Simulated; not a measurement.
PbIF: do energies and stresses tell the same story?

Computed with DFT PBE+D3(BJ), scalar-relativistic, plane waves, PAW.

Settings: cutoff 420 eV, Γ-centred mesh 6×6×4 on the computed 6-atom cell, Gaussian smearing of 0.02 eV; no spin polarisation.

Relaxed cell: P4/nmm, a = 4.218 Å, b = 4.218 Å, c = 8.914 Å, α = 90.00°, β = 90.00°, γ = 90.00°, 6 atoms in the primitive cell.

Energies at zero smearing and pressures from the stress tensor, at volumes with shape and atoms relaxed:
```json
{"V (Å³/atom)": "23.265", "E − E(first) (meV/atom)": "0.00", "P (GPa)": "4.20"}
{"V (Å³/atom)": "24.058", "E − E(first) (meV/atom)": "-16.44", "P (GPa)": "2.68"}
{"V (Å³/atom)": "24.851", "E − E(first) (meV/atom)": "-26.46", "P (GPa)": "1.64"}
{"V (Å³/atom)": "25.644", "E − E(first) (meV/atom)": "-31.91", "P (GPa)": "0.81"}
{"V (Å³/atom)": "26.437", "E − E(first) (meV/atom)": "-33.70", "P (GPa)": "-0.02"}
{"V (Å³/atom)": "27.230", "E − E(first) (meV/atom)": "-32.45", "P (GPa)": "-0.53"}
{"V (Å³/atom)": "28.023", "E − E(first) (meV/atom)": "-28.93", "P (GPa)": "-0.94"}
{"V (Å³/atom)": "29.081", "E − E(first) (meV/atom)": "-22.38", "P (GPa)": "-1.14"}
```

Q: Check P = −dE/dV between neighbouring volumes, and get the bulk modulus from the pressures alone.

A: With 1 eV/Å³ = 160.2 GPa:
```csv
middle V (Å³/atom),−ΔE/ΔV (GPa),mean P (GPa)
23.661,3.321,3.442
24.454,2.025,2.158
25.247,1.100,1.225
26.041,0.362,0.397
26.834,-0.254,-0.273
27.627,-0.711,-0.731
28.552,-0.993,-1.040
```

The two differ by 0.13 GPa at most. The mean of two end pressures misses the average over a step by about ΔV² P″/12, up to 0.05 GPa here; with that taken off 0.12 GPa remains, from the finite cutoff, the mesh or the relaxation's tolerance. Around V = 26.437 Å³/atom, the two neighbours give B = −V ΔP/ΔV = 26.437 × 1.34 / 1.586 = 22.3 GPa, against B0 = 18.8 GPa from the Birch–Murnaghan fit of the energies.

Spin–orbit coupling is left out, which can shift energies with elements as heavy as these.

Wall-clock times with 6 atoms in the input, where recorded: PBE+D3(BJ) fixed-volume relaxation (7 runs), 58 to 91 s each; PBE+D3(BJ) cell relaxation, 76 s; PBE+D3(BJ) single point, 83 s. They ran on one thread of Arm Neoverse V2. Launch command: `dft run input.yaml --threads 1 --pin off --max-ram 2560MiB --backend cpu --events-out ev --progress --plain --runs-dir out`. The times give a sense of scale, and aren't a controlled comparison. The hosts were shared with other jobs. The program was a development build.
